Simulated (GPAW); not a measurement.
Set up this calculation in GPAW 26.7.0, as an ASE script.

| Item | Value |
| --- | --- |
| Task | relaxation of cell and atoms |
| Functional | PBEsol |
| Dispersion | D3(BJ) |
| Potentials or basis | PAW data sets generated in the run's folder for this functional |
| Cutoff | 600 eV |
| Basis | pw |
| k mesh | 5 × 5 × 3 |
| Occupations | fermi-dirac, width 0.05 eV |
| Spin | no spin polarisation |
| Maxiter | 150 |
| Optimizer | BFGS |
| Fmax | 0.02 eV/Å |
| Max steps | 60 |
| Convergence | density=1e-05 forces=0.0001 |

Crystal: TePd.

```
Te Pd
1.0
     4.15210    0.00000    0.00000
    -2.07605    3.59582    0.00000
     0.00000    0.00000    5.67190
Te Pd
2 2
Direct
  0.66667 0.33333 0.75000
  0.33333 0.66667 0.25000
  0.00000 0.00000 0.50000
  0.00000 0.00000 0.00000
```

These files were run (other wordings do the same):

run.py

```python
from ase import Atoms
from ase.calculators.mixing import SumCalculator
from ase.filters import FrechetCellFilter
from ase.io import write
from ase.optimize import BFGS
from dftd3.ase import DFTD3
from gpaw import GPAW, PW, setup_paths

setup_paths.insert(0, '.')

atoms = Atoms(['Te', 'Te', 'Pd', 'Pd'],
              cell=[[4.1521, 0.0, 0.0],
                    [-2.07605, 3.5958240791, 0.0],
                    [0.0, 0.0, 5.6719]],
              scaled_positions=[[0.6666666667, 0.3333333333, 0.75],
                                [0.3333333333, 0.6666666667, 0.25],
                                [0.0, 0.0, 0.5],
                                [0.0, 0.0, 0.0]],
              pbc=True)

calc = GPAW(mode=PW(600),
            xc='PBEsol',
            kpts={'size': (5, 5, 3), 'gamma': True},
            occupations={'name': 'fermi-dirac', 'width': 0.05},
            nbands=39,
            convergence={'density': 1e-05, 'forces': 0.0001},
            maxiter=150,
            txt='gpaw.txt')
atoms.calc = SumCalculator([calc, DFTD3(method='pbesol', damping='d3bj')])
opt = BFGS(FrechetCellFilter(atoms), trajectory='relax.traj', logfile='-')
done = opt.run(fmax=0.02, steps=60)
calc.write('gs.gpw')
write('result.traj', atoms)
print('Converged:', done)
print('Cell:', atoms.cell.cellpar().round(4))
print('Volume:', round(atoms.get_volume(), 4))
print(atoms.get_scaled_positions().round(5))
```

Potentials or basis: PAW data sets generated in the run's folder for this functional, pw.

Launch:

```sh
$ gpaw-setup -f PBEsol Pd Te
$ OMP_NUM_THREADS=1 python run.py
```

Results of the run:

```json
{"Relaxed volume": "20.22 Å³/atom", "Relaxed cell": "a = 4.104 Å, b = 4.104 Å, c = 5.543 Å, α = 90.00°, β = 90.00°, γ = 120.00°", "Space group after relaxing (to 0.05 Å)": "P6_3/mmc (No. 194)", "Energy gained by relaxing": "17.6 meV/atom", "Ionic steps": "7", "Pressure after relaxing": "-0.1 GPa", "Band gap on the k mesh": "none (metal or under the smearing width)", "Dispersion energy per atom": "-0.564 eV"}
```

Caveat: the k mesh is coarse (spacing up to 0.37 Å⁻¹), so the values aren't converged; the real-space grid changes only in steps as the cell moves; pairwise dispersion overbinds metals, which lowers pressure and volume.

Run time: 2.7 min on 1 thread of Arm Neoverse V2 (shared host), peak memory 0.23 GiB.
